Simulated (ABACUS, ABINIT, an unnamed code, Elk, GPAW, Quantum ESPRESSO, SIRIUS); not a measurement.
The band gap of AgCl

**What was measured.** The band gap of AgCl (Chlorargyrite) (Fm-3m) is reported as 3.25 eV (a printed reference work). The runs below try to reproduce it.

Symmetry: Fm-3m, No. 225, cubic system. Conventional cell: a = 5.470 Å, b = 5.470 Å, c = 5.470 Å, α = 90.00°, β = 90.00°, γ = 90.00°. Ag (site symmetry m-3m) has 6 Cl at 2.73 Å as nearest neighbours. Cl (site symmetry m-3m) has 6 Ag at 2.73 Å as nearest neighbours.

```tsv
rung	level	program and potentials	cutoff (eV)	k mesh	task	spin	core time	chip	band gap (eV)	miss (eV)	notes
GGA	PBEsol	unnamed code, all-electron LAPW, inner shells corrected to Dirac's equation	-	8 × 8 × 8	band structure	off	7.6 s	AMD EPYC 7R43 Zen 3	0.73	-2.52	-
GGA	PBEsol	Elk, all-electron APW+lo	-	8 × 8 × 8	band structure	off	-	Intel Xeon Platinum 8375C Ice Lake	0.73	-2.52	-
GGA	PBEsol	GPAW, PAW data sets generated for this functional	600	8 × 8 × 8	single point	off	-	Intel Xeon Platinum 8259CL Skylake/Cascade Lake	0.70	-2.55	12 valence electrons an atom on average
GGA	PBE	Quantum ESPRESSO, SSSP 1.3 efficiency PBE	816	8 × 8 × 8	single point	off	-	Arm Neoverse V1	0.97	-2.28	13 valence electrons an atom on average
GGA + U (1 eV)	PBE+U (Ag d U = 1 eV)	Quantum ESPRESSO, SSSP 1.3 efficiency PBE	816	8 × 8 × 8	single point	off	-	Arm Neoverse V1	1.14	-2.11	13 valence electrons an atom on average
GGA + U (4 eV)	PBE+U (Ag d U = 4 eV)	Quantum ESPRESSO, SSSP 1.3 efficiency PBE	816	8 × 8 × 8	single point	off	-	Arm Neoverse V1	1.56	-1.69	13 valence electrons an atom on average
GGA + U (2 eV)	PBE+U (Ag d U = 2 eV)	Quantum ESPRESSO, SSSP 1.3 efficiency PBE	816	8 × 8 × 8	single point	off	-	Arm Neoverse V1	1.30	-1.95	13 valence electrons an atom on average
GGA	PBEsol	SIRIUS, all-electron FP-LAPW, apw+lo standard	-	8 × 8 × 8	single point	off	-	Arm Neoverse V2	0.72	-2.53	-
GGA	PBEsol	ABACUS, PseudoDojo NC SR 0.4.1 PBEsol standard, plane waves	1116	8 × 8 × 8	single point	off	-	Intel Xeon Platinum 8259CL Skylake/Cascade Lake	0.73	-2.52	13 valence electrons an atom on average
GGA	PBEsol	unnamed code, all-electron LAPW, relativistic spinors	-	6 × 6 × 6	band structure	SOC, no magnetisation	54 s	Arm Neoverse V1	0.69	-2.56	-
GGA	PBE	Quantum ESPRESSO, PseudoDojo 0.4.1 SR PBE standard	1116	8 × 8 × 8	band structure	off	-	Arm Neoverse V1	0.91	-2.34	13 valence electrons an atom on average
hybrid	PBE0	ABINIT, SPMS NC PBE v1.0	599	6 × 6 × 6	single point	off	-	Arm Neoverse V1	2.97	-0.28	potentials made for PBE; 13 valence electrons an atom on average
```

Times are single runs on shared hosts and different chips, so they are rough; meshes, cutoffs and the tasks' sizes weigh on the time. Gaps are the least found on the k mesh or the band path, and a mesh can miss the band edges. The cell comes from a database and isn't always the measured one. Meshes differ between rows, which moves values too. All levels ran on this one cell, unrelaxed unless noted. Meshes are those of the run's cell of 2 atoms unless a note names another. Misses use the values as printed. Runs on faulty files, with rough fits or with known faults for this quantity aren't shown.

By rung: GGA 0.70 to 0.97; GGA + U (1 eV) 1.14; GGA + U (4 eV) 1.56; GGA + U (2 eV) 1.30; GGA with SOC 0.69; hybrid 2.97 (eV). Measured: 3.25 eV (a printed reference work). Closest is PBE0 (-0.28 eV). LDA and GGA gaps fall short mostly because these functionals lack the derivative discontinuity; the runs are for a static lattice, while measurements hold temperature and zero-point motion.

Quantum ESPRESSO was version 7.5.
